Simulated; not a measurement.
Input and command of a plane-wave DFT calculation:

```yaml
crystal:
  lattice:
    - [0.0, 2.5909905695, 2.5909905695]
    - [2.5909905695, 0.0, 2.5909905695]
    - [2.5909905695, 2.5909905695, 0.0]
  atoms:
    - { symbol: Mg, position: [0.0, 0.0, 0.0] }
    - { symbol: S, position: [0.5, 0.5, 0.5] }
basis:
  ecutwfc: 420
kpoints:
  mp_grid: { grid: [8, 8, 8] }
hamiltonian:
  xc: pbesol
scf:
  occupations: { method: fixed }
output:
  forces: true
  stress: true
  eigenvalues: true
  write_density: true
  write_potential: true
  elf: true
  volumetric_format: npy
relax:
  adjacent_minimum: "off"
  f_tol: 0.001
  max_steps: 60
  cell: { stress_tol: 0.01 }
```

```bash
dft run input.yaml --threads 1 --pin off --max-ram 1228MiB --backend cpu --events-out ev --progress --plain --runs-dir out
```

Processor: Intel(R) Xeon(R) Platinum 8259CL CPU @ 2.50GHz (Skylake/Cascade Lake), 1 thread, on a host shared with other jobs.

Problem. Estimate time, memory and problem size.

Solution. About 2.9 s on 1 thread of Intel(R) Xeon(R) Platinum 8259CL CPU @ 2.50GHz (Skylake/Cascade Lake), on a shared host, peak memory 0.35 GiB. It solves 12 bands at 29 k points (the mesh reduced by the symmetry that the task leaves, which can be less than the crystal's) with about 645 plane waves (on the last cell), in 13 SCF iterations over 2 ionic steps.
